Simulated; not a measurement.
# GaP (P6_3mc): further runs

Aim: see how the results for GaP move with the level of theory and the settings. Levels: PBE, revPBE. Tasks: single point, relaxation of cell and atoms.

Everything below comes from runs of the program. Logs are shortened: lines on timing, memory, paths and dates and some standing lists are left out, and cuts for length are marked.

## (1) Starting point

The structure is hexagonal, space group P6_3mc (No. 186). Conventional cell: a = 3.842 Å, b = 3.842 Å, c = 6.333 Å, α = 90.00°, β = 90.00°, γ = 120.00°. Ga (site symmetry 3m) has 4 P at 2.36 to 2.37 Å as nearest neighbours. P (site symmetry 3m) has 4 Ga at 2.36 to 2.37 Å as nearest neighbours.

Measurements of this composition are mostly on another form, of space group No. 216.

## (2) Single point, PBE

input.yaml

```yaml
crystal:
  lattice:
    - [3.8417188846, 0.0, 0.0]
    - [-1.9208594423, 3.3270261483, 0.0]
    - [0.0, 0.0, 6.33293273]
  atoms:
    - { symbol: Ga, position: [0.3333333333, 0.6666666667, 5.449e-05] }
    - { symbol: Ga, position: [0.6666666667, 0.3333333333, 0.50005449] }
    - { symbol: P, position: [0.3333333333, 0.6666666667, 0.37394551] }
    - { symbol: P, position: [0.6666666667, 0.3333333333, 0.87394551] }
hamiltonian:
  xc: pbe
  pseudopotentials: { kind: paw }
kpoints:
  mp_grid: { grid: [8, 8, 4] }
scf:
  occupations: { method: gaussian, width: 0.011 }
output:
  forces: true
  stress: true
  eigenvalues: true
```

Potentials or basis: built-in PAW.

Launch:

```bash
$ dft run input.yaml --threads 2 --pin off --max-ram 5632MiB --backend cpu --events-out ev --progress --plain --runs-dir out
```

What it wrote:

```text
Warning: RAYON_NUM_THREADS=2 ignored (pool sized by the plan → 2); use --threads N
Engine: dft, x86_64-unknown-linux-gnu
Pseudopotentials: kind: paw
Pseudopotential: Ga, paw, valence charge 13, recommended cutoff 420 eV (normal), Ga.paw
Pseudopotential: P, paw, valence charge 5, recommended cutoff 420 eV (normal), P.paw
Functional definition: PBE
  parameter kappa = 0.804
  parameter beta = 0.06672455060314922
  exchange = pbe_x(kappa = kappa, mu = beta*pi^2/3)
  correlation = pbe_c(beta = beta)
Crystal: 4 atoms, lattice volume = 80.944 Å³
Basis set: ecut = 420 eV, 1581 PW (Γ), exchange–correlation on 54×54×90 points (8 copies of the dense FFT grid, shifted against one another)
Bands: 22, of which v1, the nominal top of the filled ones, is band 18 counted from 1 (17 counted from 0)
Symmetry: 12 space group operations
Space group: P63mc (ITA 186), of the structure as read, at distance tolerance 4.3e-5 Å
k-points: 30 of 256 (time reversal used)
Non-local potential: Ga, projectors of the file, l = 0: 2, l = 1: 2, l = 2: 3, l = 3: 1
Non-local potential: P, projectors of the file, l = 0: 2, l = 1: 2, l = 2: 2
PAW form: soft (Blöchl's): semilocal exchange-correlation on the pseudo side does not see the compensation charge
PAW one-centre angular grid: Ga, 590 points (default); XC on 64 Gauss nodes
PAW one-centre angular grid: P, 110 points (default); XC on 64 Gauss nodes
Initial density: superposition of atomic densities (neutral atoms: chi_scale 0, normalization atom), corrected by the library's trained network
Initial wavefunctions: pseudopotential atomic-orbital guess
Functional: x = pbe(κ = 0.804, μ = 0.2195149727645171), c = pbe(β = 0.06672455060314922)
SCF iter   1: F=—  HF=-9079.064451 eV  |F-HF|=—  |Δ(HF+E_count)|=         —  Δρ=1.43e-3  dr2=2.41e-3  ethr=1.77e-3  ⟨swp⟩=6.6  Hψ=3390  notcnv=0
preconditioner: auto → Resta (q_TF=auto, 2.384 Å⁻¹)  ε∞=4.2  [insulator: Δε(μ)=1.358 eV  Ē_g=13.917 eV  σ=0.011 eV  W_gap=1.00  n_scr=22 (ndim 8)  ℏωp=24.8 eV  f_vac=0.022  D(μ)=0.00/eV (n_scr^D=0)  ε∞_Penn≈4.2]
SCF iter   2: F=—  HF=-9079.061167 eV  |F-HF|=—  |Δ(HF+E_count)|=   3.28e-3  Δρ=9.46e-4  dr2=5.48e-4  ethr=6.70e-6  ⟨swp⟩=2.9  Hψ=1683  notcnv=0
SCF iter   3: F=—  HF=-9079.061027 eV  |F-HF|=—  |Δ(HF+E_count)|=   1.40e-4  Δρ=3.74e-4  dr2=1.53e-4  ethr=1.52e-6  ⟨swp⟩=2.0  Hψ=1318  notcnv=0
SCF iter   4: F=—  HF=-9079.061082 eV  |F-HF|=—  |Δ(HF+E_count)|=   5.52e-5  Δρ=1.75e-4  dr2=3.77e-5  ethr=4.25e-7  ⟨swp⟩=2.0  Hψ=759  notcnv=0
SCF iter   5: F=—  HF=-9079.061108 eV  |F-HF|=—  |Δ(HF+E_count)|=   2.61e-5  Δρ=6.67e-5  dr2=3.49e-6  ethr=1.05e-7  ⟨swp⟩=2.0  Hψ=900  notcnv=0
SCF iter   6: F=-9079.061111 eV  HF=-9079.061111 eV  |F-HF|=1.99e-8  |Δ(HF+E_count)|=   2.60e-6  Δρ=8.03e-6  dr2=8.69e-8  ethr=2.78e-10  ⟨swp⟩=5.0  Hψ=3938  notcnv=0
SCF 1 converged in 6 iterations: F = -9079.061111 eV  dr2 = 8.69e-8
SCF converged after 6 iterations
Free energy (F): -9079.061111 eV
Harris-Foulkes:  -9079.061111 eV  (|F-HF|=1.99e-8)
Internal energy: -9079.061111 eV  (E = F + TS)
E sigma→0 (E₀):  -9079.061111 eV
Fermi energy:    7.871218 eV
--- Per-component energies (eV) ---
  E_band       = -116.466012
  E_kinetic    = 372.675362
  E_local      = -4405.623684  (includes V_loc(G=0)·N_el)
  E_nonlocal   = 917.751152
  E_hartree    = 2037.476162
  E_xc         = -261.560651
  E_vxc        = -238.069026  (∫ρ·V_xc dr)
  E_paw        = -5116.842886  (= ΣΔE_a)
  E_vpaw       = -838.156561  (= ΣTr[D̂ρ^β])
  E_aug_tail   = -0.000207  (compensation charges beyond the density's cutoff)
  E_ewald      = -2622.936358
  E_smearing   = -0.000000  (= −TS)
  E_closure    = -0.000000  (closes the sum)
  Σ components = -9079.061111   (vs F -9079.061111, Δ=0.00e0)
--- Forces (eV/Å), atoms counted from 1 ---
  atom   1  Ga     0.00000000    -0.00000000     0.00305137
  atom   2  Ga     0.00000000     0.00000000     0.00305137
  atom   3  P      0.00000000    -0.00000000    -0.00305394
  atom   4  P      0.00000000     0.00000000    -0.00305394
  max |Σ_I F_I| component: 5.14e-6 eV/Å
--- Stress (GPa, compression-positive) ---
        2.511122       0.000000       0.000000
        0.000000       2.511122       0.000000
        0.000000       0.000000       2.472341
  P = ⅓ Tr σ = 2.4982 GPa (24.982 kbar)
--- Band table (eV; the first three rows and the last of 30) ---
  k-point 0: bands = ["-7.5307", "-7.4475", "-7.4429", "-7.4429", "-7.4284", "-7.4284", "-7.3577", "-7.3577", "-7.3374", "-7.3374", "-5.4170", "-3.3634", "0.4365", "5.9448", "5.9448", "7.0048", "7.1874", "7.1874", "8.5550", "9.0302", "10.8358", "10.8358"]
  k-point 1: bands = ["-7.5193", "-7.4607", "-7.4413", "-7.4413", "-7.4310", "-7.4310", "-7.3543", "-7.3543", "-7.3399", "-7.3399", "-5.2166", "-3.8511", "1.2941", "5.3863", "6.0915", "6.0915", "6.9568", "6.9568", "8.7565", "9.8938", "11.0472", "11.0472"]
  k-point 2: bands = ["-7.4909", "-7.4909", "-7.4367", "-7.4367", "-7.4367", "-7.4367", "-7.3467", "-7.3467", "-7.3467", "-7.3467", "-4.6472", "-4.6472", "3.1664", "3.1664", "6.4849", "6.4849", "6.4849", "6.4849", "9.3290", "9.3290", "11.6009", "11.6009"]
  k-point 29: bands = ["-7.5423", "-7.5423", "-7.4082", "-7.4082", "-7.4050", "-7.4050", "-7.3546", "-7.3546", "-7.3456", "-7.3456", "-2.6898", "-2.6898", "0.5154", "0.5154", "3.4105", "3.4105", "5.4022", "5.4022", "9.6371", "9.6371", "12.0650", "12.0650"]
```

Wall time 6.7 s (2 threads of AMD EPYC (Zen 3), shared host); peak memory 0.35 GiB.

Results:

- Free energy: -9079.0611 eV
- Pressure: 2.5 GPa
- Largest force: 0.003 eV/Å
- Band gap on the k mesh: 1.37 eV, direct

Forces on the atoms (eV/Å):
```
Ga   0.000  0.000  0.003
Ga   0.000  0.000  0.003
P    0.000  0.000 -0.003
P    0.000  0.000 -0.003
```

A k mesh can miss the band edges. Expect the measured gap to be larger: semilocal functionals such as PBE lack the derivative discontinuity.

## (3) Relaxation of cell and atoms, PBE

input.yaml: that of step 2 with these lines changed.

```diff
@@ -16,3 +16,3 @@
 scf:
-  occupations: { method: gaussian, width: 0.011 }
+  occupations: { method: fermi_dirac, width: 0.05 }
 output:
@@ -20,2 +20,9 @@
   stress: true
-  eigenvalues: true
+  write_density: true
+  write_potential: true
+  elf: true
+  volumetric_format: npy
+relax:
+  f_tol: 0.01
+  max_steps: 40
+  cell: { stress_tol: 0.05 }
```

Potentials or basis: built-in PAW.

Launch:

```bash
$ dft run input.yaml --threads 2 --pin off --max-ram 5632MiB --backend cpu --events-out ev --progress --plain --runs-dir out
```

It took 27 s on 2 threads of AMD EPYC (Zen 3), shared host; peak memory 0.4 GiB.

The run converged. Its results:

```
Free energy                            : -9079.0801 eV
Relaxed volume                         : 20.85 Å³/atom
Relaxed cell                           : a = 3.881 Å, b = 3.881 Å, c = 6.394 Å, α = 90.00°, β = 90.00°, γ = 120.00°
Space group after relaxing (to 0.05 Å) : P6_3mc (No. 186)
Energy gained by relaxing              : 4.7 meV/atom
Ionic steps                            : 4
Pressure after relaxing                : 0.0 GPa
Band gap on the k mesh                 : 1.29 eV, direct
```

The path:
```csv
step,energy change (eV),largest force (eV/Å),volume (Å³)
1,0.0000,0.0031,80.94
2,-0.0169,0.0012,82.69
3,-0.0183,0.0002,83.41
4,-0.0190,0.0002,83.41
```

Final structure:
```
Ga P
1.0
     3.88117    0.00000    0.00000
    -1.94059    3.36119    0.00000
     0.00000    0.00000    6.39353
Ga P
2 2
Direct
  0.33333 0.66667 0.99995
  0.66667 0.33333 0.49995
  0.33333 0.66667 0.37405
  0.66667 0.33333 0.87405
```

Levels at points of the mesh, in eV from the valence-band top:
```
             k point  band 14  band 15  band 16  band 17  band 18  band 19  band 20  band 21  band 22
  (0.00, 0.00, 0.00)    -1.19    -1.19    -0.17     0.00     0.00     1.29     1.60     3.67     3.67
 (0.00, 0.00, -0.50)    -3.94    -0.67    -0.67    -0.67    -0.67     2.04     2.04     4.41     4.41
 (0.00, -0.50, 0.00)    -5.57    -4.04    -2.64    -2.36    -1.16     1.56     2.79     3.82     4.64
(0.00, -0.50, -0.50)    -6.56    -2.10    -2.10    -2.02    -2.02     1.68     1.68     3.08     3.08
```

Caveat: the plane-wave basis is chosen anew once the cell has moved, so the energies of steps on either side of that aren't comparable.

## (4) Relaxation of cell and atoms, revPBE

input.yaml: that of step 3 with these lines changed.

```diff
@@ -11,3 +11,3 @@
 hamiltonian:
-  xc: pbe
+  xc: revpbe
   pseudopotentials: { kind: paw }
```

Potentials or basis: built-in PAW.

Launch:

```bash
$ dft run input.yaml --threads 2 --pin off --max-ram 5632MiB --backend cpu --events-out ev --progress --plain --runs-dir out
```

What it wrote:

```text
Warning: RAYON_NUM_THREADS=2 ignored (pool sized by the plan → 2); use --threads N
[... 4 set-up lines as earlier in the session ...]
Functional definition: revPBE
  parameter kappa = 1.245
[... 3 set-up lines as earlier in the session ...]
Crystal: 4 atoms, lattice volume = 80.944 Å³
[... 111 lines left out ...]
  k-point 0: bands = ["-7.9649", "-7.8970", "-7.8934", "-7.8934", "-7.8810", "-7.8810", "-7.8201", "-7.8201", "-7.8030", "-7.8030", "-5.5739", "-3.6800", "0.2118", "5.4736", "5.4736", "6.4806", "6.6337", "6.6337", "7.9348", "8.1728", "10.3395", "10.3395"]
  k-point 1: bands = ["-7.9553", "-7.9074", "-7.8920", "-7.8920", "-7.8832", "-7.8832", "-7.8172", "-7.8172", "-7.8052", "-7.8052", "-5.3862", "-4.1187", "1.0041", "4.8853", "5.6117", "5.6117", "6.4205", "6.4205", "8.1306", "9.0998", "10.5433", "10.5433"]
  k-point 2: bands = ["-7.9318", "-7.9318", "-7.8880", "-7.8880", "-7.8880", "-7.8880", "-7.8108", "-7.8108", "-7.8108", "-7.8108", "-4.8539", "-4.8539", "2.7687", "2.7687", "5.9808", "5.9808", "5.9808", "5.9808", "8.6753", "8.6753", "11.0759", "11.0759"]
  k-point 29: bands = ["-7.9763", "-7.9763", "-7.8638", "-7.8638", "-7.8608", "-7.8608", "-7.8171", "-7.8171", "-7.8097", "-7.8097", "-3.0648", "-3.0648", "0.2292", "0.2292", "3.1318", "3.1318", "4.9771", "4.9771", "9.0929", "9.0929", "11.5860", "11.5860"]
--- Relaxed structure (4 steps of the walk, 4 accepted, 1 SCFs on fresh bases) ---
  F+E_penalty+E_count = -9091.71978105 eV   max|allowed force component| = 5.973e-5 eV/Å   (the final SCF, on the basis selected at the relaxed cell)
  cell:  # Å, volume = 85.0744 Å³
    - [3.9075734328877028, 0.0, -1.1402828307908781e-34]
    - [-1.9537867164438514, 3.3840578600339177, 5.701414153954391e-35]
    - [0.0, 0.0, 6.433596196290584]
  atoms:
    - { symbol: Ga, position: [0.33333333333333337, 0.6666666666666667, -0.00012328273915087097] }
    - { symbol: Ga, position: [0.6666666666666667, 0.33333333333333337, 0.49987671726084915] }
    - { symbol: P, position: [0.33333333333333337, 0.6666666666666667, 0.37412328273915074] }
    - { symbol: P, position: [0.6666666666666667, 0.33333333333333337, 0.8741232827391509] }
```

v_z.tsv:

```text
# z_ang	v_es[eV]	v_tot[eV]
# format = dft-planar-average/11
# xc	revpbe
# density_cutoff_ev	1680
# datasets	Ga=:simpson_from_first_knot:soft:shift=554933	P=:simpson_from_first_knot:soft:shift=453272
# lattice	3.907573433	0.000000000	-0.000000000
# lattice	-1.953786716	3.384057860	0.000000000
# lattice	0.000000000	0.000000000	6.433596196
# sites	4
# site	31	0.000000000	2.256038573	-0.000793151
# site	31	1.953786716	1.128019287	3.216004947
# site	15	-0.000000000	2.256038573	2.406958129
# site	15	1.953786716	1.128019287	5.623756227
0.000000	1.322737e0	-9.812324e0
0.142969	2.293037e0	-8.296959e0
0.285938	3.171705e0	-6.700650e0
0.428906	4.123903e0	-4.897022e0
0.571875	5.224636e0	-2.882883e0
0.714844	6.482212e0	-8.077857e-1
[... 37 lines left out ...]
6.147659	-1.417057e0	-1.304470e1
6.290627	5.168627e-2	-1.142959e1
```

Run time: 24 s. Hardware: 2 threads of AMD EPYC (Zen 3), shared host; peak memory 0.4 GiB.

What came out:

- Free energy: -9091.7198 eV
- Relaxed volume: 21.27 Å³/atom
- Relaxed cell: a = 3.908 Å, b = 3.908 Å, c = 6.434 Å, α = 90.00°, β = 90.00°, γ = 120.00°
- Space group after relaxing (to 0.05 Å): P6_3mc (No. 186)
- Energy gained by relaxing: 12.4 meV/atom
- Ionic steps: 5
- Pressure after relaxing: 0.0 GPa
- Band gap on the k mesh: 1.30 eV, direct

The path:
```
step  energy change (eV)  largest force (eV/Å)  volume (Å³)
   1              0.0000                0.0045        80.94
   2             -0.0444                0.0024        83.78
   3             -0.0487                0.0001        84.97
   4             -0.0487                0.0001        85.07
   5             -0.0498                0.0001        85.07
```

Final structure:
```cif
data_structure
_symmetry_space_group_name_H-M 'P 1'
_symmetry_Int_Tables_number 1
_cell_length_a 3.9076
_cell_length_b 3.9076
_cell_length_c 6.4336
_cell_angle_alpha 90.000
_cell_angle_beta 90.000
_cell_angle_gamma 120.000
_cell_volume 85.07
loop_
_atom_site_label
_atom_site_type_symbol
_atom_site_fract_x
_atom_site_fract_y
_atom_site_fract_z
_atom_site_occupancy
Ga1 Ga 0.33333 0.66667 0.99988 1
Ga2 Ga 0.66667 0.33333 0.49988 1
P1 P 0.33333 0.66667 0.37412 1
P2 P 0.66667 0.33333 0.87412 1
```

Caveat: the plane-wave basis is chosen anew once the cell has moved, so the energies of steps on either side of that aren't comparable; the PAW data sets come from PBE, with cores solved anew for the run's functional, which leaves a small shift of forces and pressure. A k mesh can miss the band edges.

## (5) Overview

| task | level | cell | smearing | gap on the mesh (eV) | pressure (GPa) | relaxed volume (Å³/atom) |
| --- | --- | --- | --- | --- | --- | --- |
| single point | PBE | as given | gaussian 0.011 eV | 1.37 | 2.5 | - |
| relaxation of cell and atoms | PBE | relaxed | fermi-dirac 0.05 eV | 1.29 | 0.0 | 20.85 |
| relaxation of cell and atoms | revPBE | relaxed | fermi-dirac 0.05 eV | 1.30 | 0.0 | 21.27 |

Alike in all rows: potentials or basis built-in PAW; no spin polarisation; k mesh 8 × 8 × 4; cutoff (eV) 420.

Caveats: the plane-wave basis is chosen anew once the cell has moved, so the energies of steps on either side of that aren't comparable (some runs); the PAW data sets come from PBE, with cores solved anew for the run's functional, which leaves a small shift of forces and pressure (some runs).

Total energies depend on the potentials used, so only differences within one code and one set of settings carry meaning.
